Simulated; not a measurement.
# O-17 fingerprints of the forms of Ti₃Zn₂O₈

All values are calculated (DFT, PBE, plane waves and PAW, scalar-relativistic, 420 eV cutoff), not measured. Q(O-17) = -25.58 mb, I = 5/2. The cells come from the Materials Project (computed, not necessarily observed phases), with the atoms as given. Forces reach 0.2 eV/Å in them. Spin–orbit coupling is left out.

Q: Rank the structures by their largest O-17 |C_Q|, smallest first.
A.
Ti3Zn2O8
Space group C2/m (No. 12); a = 10.4981, b = 5.9912, c = 5.0170 Å, β = 112.45°.

| site | Wyckoff | site symmetry | x | y | z |
| --- | --- | --- | --- | --- | --- |
| Ti1 | 2c | 2/m | 0.0000 | 0.0000 | 0.5000 |
| Ti2 | 4g | 2 | 0.5000 | 0.2330 | 0.0000 |
| Zn | 4i | m | 0.7150 | 0.0000 | 0.6519 |
| O6 | 4i | m | 0.3947 | 0.0000 | 0.0733 |
| O8 | 4i | m | 0.8923 | 0.0000 | 0.0785 |
| O10 | 8j | 1 | 0.6140 | 0.7270 | 0.4100 |
B.
Ti3Zn2O8
```cif
data_Ti3Zn2O8
_symmetry_space_group_name_H-M 'R-3m:H'
_symmetry_Int_Tables_number 166
_cell_length_a 6.0133
_cell_length_b 6.0133
_cell_length_c 14.3853
_cell_angle_alpha 90.000
_cell_angle_beta 90.000
_cell_angle_gamma 120.000
loop_
_atom_site_label
_atom_site_type_symbol
_atom_site_symmetry_multiplicity
_atom_site_Wyckoff_symbol
_atom_site_fract_x
_atom_site_fract_y
_atom_site_fract_z
Ti Ti 9 d 0.3333 0.1667 0.1667
Zn Zn 6 c 0.0000 0.0000 0.6156
O6 O 18 h 0.8217 0.1783 0.4308
O9 O 6 c 0.0000 0.0000 0.2432
```

A: A (2.00 MHz), B (2.96 MHz).

Timing: of two timed runs behind this (inputs of 13 atoms), the shorter needed 22 s of wall time and the longer 36 s, on one thread of Arm Neoverse V1. Launch command: `dft run input.yaml --threads 1 --pin off --max-ram 2560MiB --backend cpu --events-out ev --progress --plain --runs-dir out`. The hosts were shared, so the times are rough. The program was a development build.
